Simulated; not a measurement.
**Which way does GaN + YP ⇌ GaP + YN run?**

Plane-wave DFT with scalar-relativistic PAW potentials, cutoff 420 eV, Γ-centred meshes chosen by cell and gap, Gaussian smearing with energies taken to zero width. Every cell was relaxed (cell and atoms) in a run of its own, within the symmetry of its start. Functional: PBE.

Total energies hold large constants for each element; a whole number of eV per atom of each element is taken off below, which cancels in a balanced reaction.

| compound | lowest structure computed | structures tried | V (Å³/atom) | gap on mesh (eV) | E (eV per formula unit, common shift removed) |
| --- | --- | --- | --- | --- | --- |
| GaN | P6_3mc | 7 | 11.76 | 1.71 | -0.9188 |
| YP | Fm-3m | 2 | 22.79 | 0.00 | -2.6854 |
| GaP | F-43m | 5 | 20.85 | 1.58 | -0.5574 |
| YN | Fm-3m | 5 | 14.76 | 0.21 | -3.0810 |

**Question.** Work out the reaction energy at 0 K.

**Answer.** ΔE = E(GaP) + E(YN) − E(GaN) − E(YP) = -0.034 eV, or -3.3 kJ per mole of reaction (-8.6 meV/atom). The right side is lower: Ga takes P and Y takes N. Pauling's electronegativities (Y 1.22, Ga 1.81; N 3.04, P 2.19) would pair Y with N, the most ionic bond; the result follows that. The margin is under 15 meV/atom, within the error of the functional, so another functional could turn the sign. All four are computed as solids; where they are solids at ordinary conditions entropy changes little. A lower structure that wasn't tried would shift the value, and mixed crystals may lie lower than either side.

Cost: 4 timed runs behind this (PBE cell relaxation; inputs of 2 to 4 atoms) needed 2.2 to 35 s of wall time each, on 1 to 4 threads of various AMD EPYC, Arm Neoverse and Intel Xeon processors. Launch command of the longest: `dft run input.yaml --threads 4 --pin off --max-ram 8192MiB --backend cpu --events-out ev --progress --plain --runs-dir out`. The hosts were shared, so the times are rough. The program was a development build.
